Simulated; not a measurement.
Computed with DFT PBE, scalar-relativistic, plane waves, PAW. All cells share a 420 eV cutoff and Γ-centred k meshes spaced at most about 0.3 Å⁻¹ (about 0.25 or finer for metals, 2π included). Spin is collinear.

Temperature and zero-point effects are left out.

Compare these two cells of RbMnF₄, each relaxed at this level.

1. (parallel moments up to 3.1 μB)

```
CELL_PARAMETERS angstrom
4.11779 -3.94992 0.00000
4.11779 3.94992 0.00000
-0.08772 0.00000 3.54988
ATOMIC_POSITIONS crystal
Rb 0.00000 0.00000 0.00000
Mn 0.50000 0.50000 0.50000
F 0.34358 0.34358 0.11337
F 0.65641 0.65641 0.88663
F 0.73103 0.26897 0.50000
F 0.26897 0.73103 0.50000
```

2. (parallel moments up to 3.2 μB)

```
CELL_PARAMETERS angstrom
3.96639 0.00000 0.00000
0.00000 3.96639 0.00000
0.00000 0.00000 6.38766
ATOMIC_POSITIONS crystal
Rb 0.50000 0.50000 0.50000
Mn 0.00000 0.00000 0.00000
F 0.50000 0.00000 0.00000
F 0.00000 0.50000 0.00000
F 0.00000 0.00000 0.29111
F 0.00000 0.00000 0.70889
```

Question: Which is lower in energy, and by how much?

Answer: Cell 2 is lower, by 39 meV/atom. Cell 1 has Rb and Mn ordered on rutile sites, space group C2/m (No. 12), 19.2 Å³/atom and a gap of 2.28 eV on its mesh; cell 2 has space group P4/mmm (No. 123), 16.7 Å³/atom and no gap. Counting F atoms around Mn and Rb (those within 1.25 times the shortest such distance or 1.15 times the sum of covalent radii; a plus sign parts nearer from farther groups), cell 1 has Rb 6, Mn 4 and cell 2 has Rb 8+8, Mn 6. The denser one is the lower, and pressure would at first widen the difference. In cell 1, around Rb lie 6 F at 2.77–2.85 Å; Mn has 4 F at 1.83–1.86 Å; F on a site of symmetry m is surrounded by 1 Mn at 1.86 Å, 1 Mn at 2.56 Å, 3 F at 2.61–2.72 Å and 1 Rb at 2.85 Å; 1 more site not described. In cell 2, around Rb lie 8 F at 3.11 Å and 8 F at 3.76 Å; Mn has 2 F at 1.86 Å and 4 F at 1.98 Å; around F on a site of symmetry mmm lie 2 Mn at 1.98 Å; 1 more site not described. Origin: cell 1, invented, then shaken at random and relaxed again; cell 2, invented. The lowest form computed isn't among them: it has space group P2_1/c (No. 14), 16.3 Å³/atom, is reached from a Materials Project cell and lies 27 meV/atom below the best shown.

Kohn–Sham gaps at this level usually fall short of measured ones. In such compounds of Mn a zero gap at this level may well be an artefact, since no Hubbard U is applied. Another magnetic order may lie lower. Cells relaxed within their symmetry can be saddle points. Some candidate types were left out of the draw beforehand, so a known form may be missing.
